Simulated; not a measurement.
**Ba2Bi (001): surface energy and levels**

This session takes Ba2Bi and sets out to find the bulk's equilibrium cell, then cut the (001) surface, relax it and get its surface energy and levels.

Computed with an electronic-structure code (DFT PBE, scalar-relativistic, plane waves, PAW, unless a step's input says otherwise).

1 further run of the same task is left out (it didn't finish).

## (1) The starting structure

Symmetry: I4/mmm, No. 139, tetragonal system. The conventional cell has a = 5.354 Å, b = 5.354 Å, c = 19.329 Å, α = 90.00°, β = 90.00°, γ = 90.00°. Around Ba (site symmetry mmm) lie 4 Bi at 3.73 Å and 4 Ba at 3.79 Å. Around Ba (site symmetry 4mm) lie 5 Bi at 3.59 to 3.89 Å. Bi (site symmetry 4mm) is surrounded by 9 Ba at 3.59 to 3.89 Å.

As a file:

```cif
data_structure
_symmetry_space_group_name_H-M 'P 1'
_symmetry_Int_Tables_number 1
_cell_length_a 10.3797
_cell_length_b 10.3797
_cell_length_c 10.3797
_cell_angle_alpha 150.107
_cell_angle_beta 150.107
_cell_angle_gamma 42.784
_cell_volume 277.06
loop_
_atom_site_label
_atom_site_type_symbol
_atom_site_fract_x
_atom_site_fract_y
_atom_site_fract_z
_atom_site_occupancy
Ba1 Ba 0.00000 0.50000 0.50000 1
Ba2 Ba 0.67998 0.67998 0.00000 1
Ba3 Ba 0.32002 0.32002 0.00000 1
Ba4 Ba 0.50000 0.00000 0.50000 1
Bi1 Bi 0.86589 0.86589 0.00000 1
Bi2 Bi 0.13411 0.13411 0.00000 1
```

The structure comes from the Materials Project (structure only).

## (2) Quick check of gap, pressure and forces

The input, input.yaml:

```yaml
crystal:
  lattice:
    - [-2.6770856765, 2.6770856765, 9.6645739641]
    - [2.6770856765, -2.6770856765, 9.6645739641]
    - [2.6770856765, 2.6770856765, -9.6645739641]
  atoms:
    - { symbol: Ba, position: [0.0, 0.5, 0.5] }
    - { symbol: Ba, position: [0.67997654, 0.67997654, 0.0] }
    - { symbol: Ba, position: [0.32002346, 0.32002346, 0.0] }
    - { symbol: Ba, position: [0.5, 0.0, 0.5] }
    - { symbol: Bi, position: [0.86589182, 0.86589182, 0.0] }
    - { symbol: Bi, position: [0.13410818, 0.13410818, 0.0] }
basis:
  ecutwfc: 420
kpoints:
  mp_grid: { grid: [6, 6, 6] }
hamiltonian:
  xc: pbe
scf:
  occupations: { method: gaussian, width: 0.1 }
output:
  forces: true
  stress: true
  eigenvalues: true
```

Launch:

```console
$ dft run input.yaml --threads 4 --pin off --max-ram 10240MiB --backend cpu --events-out ev --progress --plain --runs-dir out
```

The log of the run, shortened:

```text
Warning: RAYON_NUM_THREADS=4 ignored (pool sized by the plan → 4); use --threads N
[...]
Pseudopotentials: kind: paw
Pseudopotential: Ba, paw, valence charge 10, recommended cutoff 420 eV (normal), Ba.paw
Pseudopotential: Bi, paw, valence charge 15, recommended cutoff 420 eV (normal), Bi.paw
Functional definition: PBE
[...]
Crystal: 6 atoms, lattice volume = 277.056 Å³
Basis set: ecut = 420 eV, 5385 PW (Γ), FFT grids on a1+a3, a2+a3, a3, exchange–correlation on 72×72×144 points (8 copies of the dense FFT grid, shifted against one another)
Bands: 42, of which v1, the nominal top of the filled ones, is band 35 counted from 1 (34 counted from 0)
Symmetry: 16 space group operations
[...]
SCF converged after 8 iterations
Free energy (F): -48596.082951 eV
[...]
E sigma→0 (E₀):  -48596.074754 eV
Entropy (-TS):   -0.016394 eV (-2.732 meV/atom)
Fermi energy:    8.192218 eV
[...]
--- Forces (eV/Å), atoms counted from 1 ---
  atom   1  Ba     0.00000000     0.00000000     0.00000000
  atom   2  Ba    -0.00000000     0.00000000    -0.01438148
  atom   3  Ba     0.00000000    -0.00000000     0.01438148
  atom   4  Ba     0.00000000     0.00000000    -0.00000000
  atom   5  Bi     0.00000000    -0.00000000     0.02416777
  atom   6  Bi     0.00000000     0.00000000    -0.02416777
[...]
--- Stress (GPa, compression-positive) ---
       -0.155205       0.000000       0.000000
        0.000000      -0.155205       0.000000
        0.000000       0.000000      -0.217794
  P = ⅓ Tr σ = -0.1761 GPa (-1.761 kbar)
--- Band table (eV; the first three rows and the last of 30) ---
[...]
```

Wall time 7.2 s (4 threads of Arm Neoverse V1, shared host); peak memory 0.8 GiB.

From the probe: pressure -0.2 GPa, largest force 0.02 eV/Å, gap on this mesh none (metal). The gap decides the next run's mesh: 10×10×10 points.

## (3) Relaxing cell and atoms

input.yaml, as its differences from that of step 2:

```diff
@@ -15,3 +15,3 @@
 kpoints:
-  mp_grid: { grid: [6, 6, 6] }
+  mp_grid: { grid: [10, 10, 10] }
 hamiltonian:
@@ -24 +24,10 @@
   eigenvalues: true
+  write_density: true
+  write_potential: true
+  elf: true
+  volumetric_format: npy
+relax:
+  adjacent_minimum: "off"
+  f_tol: 0.005
+  max_steps: 80
+  cell: { stress_tol: 0.05 }
```

Launch:

```console
$ dft run input.yaml --threads 4 --pin off --max-ram 10240MiB --backend cpu --events-out ev --progress --plain --runs-dir out
```

The log of the run:

```text
Warning: RAYON_NUM_THREADS=4 ignored (pool sized by the plan → 4); use --threads N
basis.fft_grid_basis auto: the FFT boxes are laid along the combinations [[1, -1, 0], [0, 1, 0], [1, 0, 1]] of the cell's own vectors, 7.572, 10.380 and 5.354 Å long. The dense box has 54×72×36 points. Along the cell's own vectors, as sized, it would have 72×72×72, 2.67 times as many. Of the 16 symmetry operations that the crystal satisfies within crystal.symmetry.tolerance (time reversal apart; of a slab, those that keep its plane) the dense box along the cell's own vectors carries 16, and the one as laid loses 14 of those. basis.fft_grid_basis: typed keeps the cell's own vectors: state it where this run's energies or levels are differenced outside the engine with another run's, or held beside a run that keeps those vectors. Those combinations have planes normal to reciprocal vector 3, as the cell's own vectors have. Each planar average written beside output.write_density, output.write_potential has a row for each plane of the box: 36. The volumetric files lie along those combinations, not along the cell's own vectors: a cube or XSF file states them, and fields.json those of NumPy files.
Engine: dft, aarch64-unknown-linux-gnu
[... 4 set-up lines as earlier in the session ...]
  parameter kappa = 0.804
  parameter beta = 0.06672455060314922
  exchange = pbe_x(kappa = kappa, mu = beta*pi^2/3)
  correlation = pbe_c(beta = beta)
Crystal: 6 atoms, lattice volume = 277.056 Å³
Basis set: ecut = 420 eV, 5385 PW (Γ), FFT grids on a1−a2, a2, a1+a3, exchange–correlation on 108×144×72 points (8 copies of the dense FFT grid, shifted against one another)
Bands: 42, of which v1, the nominal top of the filled ones, is band 35 counted from 1 (34 counted from 0)
[... 1 set-up line as earlier in the session ...]
Space group: I4/mmm (ITA 139), of the structure as read, at distance tolerance 6.5e-5 Å
k-points: 102 of 1000
Non-local potential: Ba, projectors of the file, l = 0: 3, l = 1: 2, l = 2: 2, l = 3: 2
Non-local potential: Bi, projectors of the file, l = 0: 2, l = 1: 2, l = 2: 2, l = 3: 2
PAW form: soft (Blöchl's): semilocal exchange-correlation on the pseudo side does not see the compensation charge
PAW one-centre angular grid: Ba, 194 points (default); XC on 64 Gauss nodes
PAW one-centre angular grid: Bi, 590 points (default); XC on 64 Gauss nodes
Initial density: superposition of atomic densities (neutral atoms: chi_scale 0, normalization atom), corrected by the library's trained network
Initial wavefunctions: pseudopotential atomic-orbital guess
Functional: x = pbe(κ = 0.804, μ = 0.2195149727645171), c = pbe(β = 0.06672455060314922)
SCF iter   1: F=—  HF=-48596.088503 eV  |F-HF|=—  |Δ(HF+E_count)|=         —  Δρ=1.80e-3  dr2=9.71e-2  ethr=1.77e-3  ⟨swp⟩=13.3  Hψ=23461  notcnv=0
preconditioner: auto → Kerker (q_TF=auto, 2.169 Å⁻¹)  [metal: Δε(μ)=0.015 eV  Ē_g=2.723 eV  σ=0.100 eV  W_gap=0.09  n_scr=50 (ndim 8)  ℏωp=8.3 eV  f_vac=0.000  D(μ)=3.97/eV (n_scr^D=20)]
SCF iter   2: F=—  HF=-48596.083522 eV  |F-HF|=—  |Δ(HF+E_count)|=   4.98e-3  Δρ=1.22e-3  dr2=4.33e-2  ethr=1.39e-4  ⟨swp⟩=1.5  Hψ=5222  notcnv=0  defer=2
SCF iter   3: F=—  HF=-48596.078613 eV  |F-HF|=—  |Δ(HF+E_count)|=   4.91e-3  Δρ=2.73e-4  dr2=5.41e-4  ethr=6.19e-5  ⟨swp⟩=2.0  Hψ=4879  notcnv=0  defer=3
SCF iter   4: F=—  HF=-48596.078638 eV  |F-HF|=—  |Δ(HF+E_count)|=   2.49e-5  Δρ=1.06e-4  dr2=8.03e-5  ethr=7.73e-7  ⟨swp⟩=3.2  Hψ=9257  notcnv=0  defer=3
SCF iter   5: F=—  HF=-48596.078737 eV  |F-HF|=—  |Δ(HF+E_count)|=   9.97e-5  Δρ=3.34e-5  dr2=1.23e-5  ethr=1.15e-7  ⟨swp⟩=2.0  Hψ=7260  notcnv=0  defer=13
SCF iter   6: F=—  HF=-48596.078737 eV  |F-HF|=—  |Δ(HF+E_count)|=   9.50e-7  Δρ=1.03e-5  dr2=8.85e-7  ethr=1.76e-8  ⟨swp⟩=2.0  Hψ=5090  notcnv=0  defer=13
SCF iter   7: F=—  HF=-48596.078737 eV  |F-HF|=—  |Δ(HF+E_count)|=   1.87e-8  Δρ=3.68e-6  dr2=1.12e-7  ethr=1.43e-10  ⟨swp⟩=18.5  Hψ=40689  notcnv=0
SCF iter   8: F=-48596.078737 eV  HF=-48596.078737 eV  |F-HF|=4.58e-10  |Δ(HF+E_count)|=   1.79e-8  Δρ=9.50e-7  dr2=8.06e-9  ethr=1.43e-10  ⟨swp⟩=9.3  Hψ=28066  notcnv=0
SCF 1 converged in 8 iterations: F = -48596.078737 eV  dr2 = 8.06e-9
relax step   1: F+E_penalty+E_count = -48596.07873657 eV  Δ(F+E_penalty+E_count) = +0.000e0 eV  max|allowed force component| = 2.324e-2 eV/Å  Δτ_max = 0.0000 Å  P = -0.145 GPa  Ω = 277.056 Å³  (8 SCF iters, dr2 threshold 1.00e-7 eV, accepted)
Crystal: 6 atoms, lattice volume = 275.898 Å³
Basis set: ecut = 420 eV, 5377 PW (Γ), FFT grids on a1−a2, a2, a1+a3, exchange–correlation on 108×144×72 points (8 copies of the dense FFT grid, shifted against one another)
Initial density: handed on by an earlier stage of this run
Initial wavefunctions: those handed on with the density
iter 1 solved again at ethr=1.92e-6 eV; its pass at ethr=3.10e-3 eV (dr2=1.34e-3 eV) is discarded
SCF iter   1: F=—  HF=-48596.079908 eV  |F-HF|=—  |Δ(HF+E_count)|=         —  Δρ=2.55e-4  dr2=1.57e-3  ethr=1.92e-6  ⟨swp⟩=2.9  Hψ=22465  notcnv=0
preconditioner: auto → Kerker (q_TF=auto, 2.171 Å⁻¹)  [metal: Δε(μ)=0.044 eV  Ē_g=2.721 eV  σ=0.100 eV  W_gap=0.24  n_scr=50 (ndim 8)  ℏωp=8.4 eV  f_vac=0.000  D(μ)=3.23/eV (n_scr^D=12)]
SCF iter   2: F=—  HF=-48596.079784 eV  |F-HF|=—  |Δ(HF+E_count)|=   1.24e-4  Δρ=1.54e-4  dr2=7.45e-4  ethr=1.92e-6  ⟨swp⟩=1.0  Hψ=4284  notcnv=0
SCF iter   3: F=—  HF=-48596.079687 eV  |F-HF|=—  |Δ(HF+E_count)|=   9.77e-5  Δρ=3.27e-5  dr2=1.55e-5  ethr=1.06e-6  ⟨swp⟩=2.0  Hψ=4961  notcnv=0
SCF iter   4: F=—  HF=-48596.079783 eV  |F-HF|=—  |Δ(HF+E_count)|=   9.62e-5  Δρ=1.64e-5  dr2=2.22e-6  ethr=2.21e-8  ⟨swp⟩=2.1  Hψ=5122  notcnv=0
SCF iter   5: F=-48596.079783 eV  HF=-48596.079783 eV  |F-HF|=4.67e-8  |Δ(HF+E_count)|=   3.02e-8  Δρ=4.21e-6  dr2=9.35e-8  ethr=1.59e-10  ⟨swp⟩=12.0  Hψ=40916  notcnv=0
SCF 2 converged in 5 iterations: F = -48596.079783 eV  dr2 = 9.35e-8
  Residual-converged pass: ⟨swp⟩=1.0  Hψ=4694  notcnv=0  max |occ|·‖R‖ = 7.0e-9 eV (tolerance 1.0e-8 eV)  dr2=9.35e-8  dr2_onsite=4.20e-9  max |Δocc| = 3.2e-11
relax step   2: F+E_penalty+E_count = -48596.07978294 eV  Δ(F+E_penalty+E_count) = -1.046e-3 eV  max|allowed force component| = 3.370e-3 eV/Å  Δτ_max = 0.0061 Å  P = -0.041 GPa  Ω = 275.898 Å³  energy of the carried Pulay correction = +5.462e-5 eV  (5 SCF iters, dr2 threshold 1.11e-7 eV, accepted)
Initial wavefunctions: pseudopotential atomic-orbital guess (no wavefunctions were taken with the density)
iter 1 solved again at ethr=8.03e-7 eV; its pass at ethr=3.10e-3 eV (dr2=5.62e-4 eV) is discarded
SCF iter   1: F=—  HF=-48596.079626 eV  |F-HF|=—  |Δ(HF+E_count)|=         —  Δρ=4.70e-6  dr2=9.79e-8  ethr=8.03e-7  ⟨swp⟩=3.4  Hψ=34700  notcnv=0
eigensolver tolerance schedule: the retry pair's looser diagonalisation over-reported the residual by 5740.50 of it (diagonalisation noise at an unbounded share of the residual, at the tolerance the schedule requests for it); recorded, not acted on — ethr = c·dr2/N_el stays at c = 1.0e-1
preconditioner: auto → Kerker (q_TF=auto, 2.171 Å⁻¹)  [metal: Δε(μ)=0.050 eV  Ē_g=2.724 eV  σ=0.100 eV  W_gap=0.28  n_scr=50 (ndim 8)  ℏωp=8.4 eV  f_vac=0.000  D(μ)=3.33/eV (n_scr^D=12)]
SCF iter   2: F=—  HF=-48596.079728 eV  |F-HF|=—  |Δ(HF+E_count)|=   1.02e-4  Δρ=3.38e-6  dr2=6.65e-8  ethr=1.40e-10  ⟨swp⟩=3.8  Hψ=12422  notcnv=0
SCF iter   3: F=—  HF=-48596.079728 eV  |F-HF|=—  |Δ(HF+E_count)|=   3.10e-8  Δρ=1.68e-6  dr2=2.99e-8  ethr=9.49e-11  ⟨swp⟩=2.9  Hψ=7608  notcnv=0
SCF iter   4: F=—  HF=-48596.079728 eV  |F-HF|=—  |Δ(HF+E_count)|=   7.57e-9  Δρ=6.38e-7  dr2=8.23e-9  ethr=4.28e-11  ⟨swp⟩=2.0  Hψ=4941  notcnv=0
SCF iter   5: F=—  HF=-48596.079728 eV  |F-HF|=—  |Δ(HF+E_count)|=  3.78e-10  Δρ=3.25e-7  dr2=3.68e-10  ethr=1.18e-11  ⟨swp⟩=2.0  Hψ=5953  notcnv=0
SCF iter   6: F=-48596.079728 eV  HF=-48596.079728 eV  |F-HF|=3.64e-11  |Δ(HF+E_count)|=  5.09e-11  Δρ=1.48e-7  dr2=4.89e-11  ethr=1.00e-12  ⟨swp⟩=8.0  Hψ=27120  notcnv=0
SCF 3 converged in 6 iterations: F = -48596.079728 eV  dr2 = 4.89e-11
relax step   3: F+E_penalty+E_count = -48596.07972775 eV  Δ(F+E_penalty+E_count) = +5.519e-5 eV  max|allowed force component| = 3.278e-3 eV/Å  Δτ_max = 0.0000 Å  P = -0.041 GPa  Ω = 275.898 Å³  stress off target by 4.22e-2 GPa  SCF on the basis re-selected at this cell (its energy is not comparable with the rows above)  (6 SCF iters)
basis re-selected at this cell: Δ(F+E_penalty+E_count) = +5.519e-5 eV, ΔP = +0.000 GPa vs the last step (what re-selecting the basis moved, of the pressure what is left beyond the Pulay correction that the steps carried, after the strain that the cell walked since its last selection, with what the two solves' SCF thresholds leave and, on support functions, any second-order correction that the steps lacked; it is no measure of the basis error at this ecutwfc). This SCF's stress stands 4.22e-2 GPa from its target on what of the cell is left free (relax.cell.stress_tol is 5.00e-2 GPa) and its largest allowed force component is 3.28e-3 eV/Å (relax.f_tol is 5.00e-3 eV/Å): within both
SCF converged after 6 iterations
Free energy (F): -48596.079728 eV
Harris-Foulkes:  -48596.079728 eV  (|F-HF|=3.64e-11)
Internal energy: -48596.063067 eV  (E = F + TS)
E sigma→0 (E₀):  -48596.071398 eV
Entropy (-TS):   -0.016660 eV (-2.777 meV/atom)
Fermi energy:    8.246206 eV
--- Per-component energies (eV) ---
  E_band       = -496.147292
  E_kinetic    = 1279.146635
  E_local      = -4931.490031  (includes V_loc(G=0)·N_el)
  E_nonlocal   = 1343.353104
  E_hartree    = 1679.257581
  E_xc         = -972.435144
  E_vxc        = -828.489094  (∫ρ·V_xc dr)
  E_paw        = -42231.547477  (= ΣΔE_a)
  E_vpaw       = -717.182033  (= ΣTr[D̂ρ^β])
  E_aug_tail   = -0.000884  (compensation charges beyond the density's cutoff)
  E_ewald      = -4762.346851
  E_smearing   = -0.016660  (= −TS)
  E_closure    = 0.000000  (closes the sum)
  Σ components = -48596.079728   (vs F -48596.079728, Δ=0.00e0)
--- Forces (eV/Å), atoms counted from 1 ---
  atom   1  Ba    -0.00000000     0.00000000    -0.00000000
  atom   2  Ba     0.00000000    -0.00000000    -0.00327798
  atom   3  Ba    -0.00000000    -0.00000000     0.00327798
  atom   4  Ba     0.00000000     0.00000000    -0.00000000
  atom   5  Bi     0.00000000    -0.00000000    -0.00241003
  atom   6  Bi     0.00000000    -0.00000000     0.00241003
  max |Σ_I F_I| component: 4.88e-18 eV/Å
--- Stress (GPa, compression-positive) ---
       -0.042201       0.000000      -0.000000
        0.000000      -0.042201       0.000000
        0.000000      -0.000000      -0.038845
  P = ⅓ Tr σ = -0.0411 GPa (-0.411 kbar)
--- Band table (eV; the first three rows and the last of 102) ---
  k-point 0: bands = ["-20.7284", "-20.7111", "-20.5087", "-20.3165", "-13.8385", "-13.8364", "-13.8364", "-13.8360", "-13.8358", "-13.8358", "-13.8357", "-13.8357", "-13.8326", "-13.8315", "-6.1325", "-6.1325", "-6.0798", "-5.9708", "-5.9359", "-5.9359", "-5.8347", "-5.8347", "-5.6472", "-5.4761", "-5.2542", "-5.2542", "-2.0724", "-1.7519", "5.3353", "6.6655", "6.7289", "6.7289", "6.8603", "7.2856", "7.2856", "8.3285", "8.3742", "8.4521", "8.9028", "9.0497", "9.1717", "9.1717"]
  k-point 1: bands = ["-20.7272", "-20.7116", "-20.4997", "-20.3257", "-13.8385", "-13.8362", "-13.8362", "-13.8361", "-13.8361", "-13.8358", "-13.8358", "-13.8357", "-13.8324", "-13.8314", "-6.1600", "-6.0848", "-6.0532", "-5.9657", "-5.9443", "-5.9107", "-5.8469", "-5.8326", "-5.6468", "-5.4865", "-5.3670", "-5.2447", "-2.0212", "-1.7515", "5.4552", "6.4928", "6.5690", "6.7113", "6.8930", "7.0440", "7.1169", "8.3907", "8.5374", "8.7822", "8.9277", "9.2243", "9.2771", "9.3571"]
  k-point 2: bands = ["-20.7242", "-20.7130", "-20.4758", "-20.3498", "-13.8384", "-13.8365", "-13.8364", "-13.8361", "-13.8359", "-13.8358", "-13.8358", "-13.8357", "-13.8317", "-13.8310", "-6.2212", "-6.0785", "-5.9704", "-5.9667", "-5.8906", "-5.8749", "-5.8672", "-5.7751", "-5.6396", "-5.6368", "-5.5130", "-5.2194", "-1.9090", "-1.7668", "5.7646", "6.1524", "6.2473", "6.6329", "6.6798", "6.7154", "7.4660", "8.5598", "8.6353", "8.8842", "8.9761", "9.6787", "9.8154", "9.9943"]
  k-point 101: bands = ["-20.7270", "-20.7126", "-20.5087", "-20.3165", "-13.8374", "-13.8369", "-13.8368", "-13.8368", "-13.8359", "-13.8359", "-13.8354", "-13.8354", "-13.8325", "-13.8315", "-6.1390", "-6.1390", "-6.0728", "-5.9155", "-5.9155", "-5.9120", "-5.8480", "-5.8480", "-5.7263", "-5.4761", "-5.2546", "-5.2546", "-1.9716", "-1.8312", "5.4108", "6.3573", "6.5970", "6.5970", "6.8020", "7.4384", "7.4384", "8.0690", "8.3859", "8.7607", "9.3718", "9.5512", "9.6702", "9.6702"]
--- Relaxed structure (2 steps of the walk, 2 accepted, 1 SCFs on fresh bases) ---
  F+E_penalty+E_count = -48596.07972775 eV   max|allowed force component| = 3.278e-3 eV/Å   (the final SCF, on the basis selected at the relaxed cell)
  cell:  # Å, volume = 275.8984 Å³
    - [-2.6750975956518483, 2.6750975956518483, 9.638510509375887]
    - [2.6750975956518483, -2.6750975956518483, 9.638510509375887]
    - [2.6750975956518483, 2.6750975956518483, -9.638510509375887]
  atoms:
    - { symbol: Ba, position: [1.1218313155995066e-20, 0.5, 0.5] }
    - { symbol: Ba, position: [0.6796625009065085, 0.6796625009065085, -2.8912914377893207e-36] }
    - { symbol: Ba, position: [0.32033749909349135, 0.32033749909349135, 2.6729428692385872e-36] }
    - { symbol: Ba, position: [0.5, 1.1218313155995068e-20, 0.5] }
    - { symbol: Bi, position: [0.8660658906468843, 0.8660658906468843, 3.882347767975032e-36] }
    - { symbol: Bi, position: [0.13393410935311556, 0.13393410935311556, -1.8525310540165066e-36] }
```

It took 91 s on 4 threads of Arm Neoverse V1, shared host; peak memory 1.3 GiB.

Relaxation path:

| step | E - E(step 1) (eV/cell) | largest force component (eV/Å) | pressure (GPa) | volume (Å³) |
| --- | --- | --- | --- | --- |
| 1 | 0.0000 | 0.0232 | -0.14 | 277.06 |
| 2 | -0.0010 | 0.0034 | -0.04 | 275.90 |
| 3 | -0.0010 | 0.0033 | -0.04 | 275.90 |

Step 1 is the start. Step 3 repeats the geometry before it on a plane-wave basis chosen anew for that cell, so its energy need not be comparable with the rows above.

Lengths and angles in the start's conventional setting:

|  | before | after | change |
| --- | --- | --- | --- |
| a (Å) | 5.354 | 5.350 | -0.1 % |
| b (Å) | 5.354 | 5.350 | -0.1 % |
| c (Å) | 19.329 | 19.277 | -0.3 % |
| volume (Å³/atom) | 46.18 | 45.98 | -0.4 % |
| shortest distance (Å) | 3.594 | 3.593 | 0.0 % |
| space group (0.01 Å) | I4/mmm | I4/mmm | same |

The run keeps the 16 symmetry operations of the start, so it could not have lowered the symmetry.

The maps below are laid out on this run's own conventional cell (a, b, c = 5.350, 5.350, 19.277 Å).

Density in a lattice plane of the grid's cell (edges 5.35 and 19.28 Å, at 0.000 of the third edge), which holds Ba and Bi.

Ten even steps from ' ' (0.01 e/Å³) to '@' (6.60 e/Å³):
```
      ..    
==          
@@..      ..
            
            
....      ..
..          
            
      ..    
    ..  ..  
      ..    
            
..          
....      ..
            
            
@@..      ..
==          
      ..    
    ..  ..  
```
Columns run along the first of these edges and rows up along the second, over one cell in 6 and 20 even steps from the bottom left corner. Atoms in the plane (fractional): Ba at (0.50, 0.00), Ba at (0.00, 0.68), Ba at (0.00, 0.32), Ba at (0.50, 0.50), Bi at (0.00, 0.87), Bi at (0.00, 0.13).

ELF in the same plane.

Ten even steps from '0' (0.04) to '9' (0.87):
```
644944
343034
046164
564046
300000
190009
790109
200000
835953
929092
835953
200000
790109
190009
300000
564046
046164
343034
644944
209090
```
Columns run along the first of these edges and rows up along the second, over one cell in 6 and 20 even steps from the bottom left corner. Atoms in the plane (fractional): Ba at (0.50, 0.00), Ba at (0.00, 0.68), Ba at (0.00, 0.32), Ba at (0.50, 0.50), Bi at (0.00, 0.87), Bi at (0.00, 0.13).

Both are smooth fields of the valence electrons: close to the nuclei they are not physical.

Outside the cores ELF peaks at 0.81 between the atoms, 2.7 Å from Ba; 0.62 beside Bi, off the lines to its neighbours, 1.7 Å from Bi.

(Continued in part 2 of 3.)
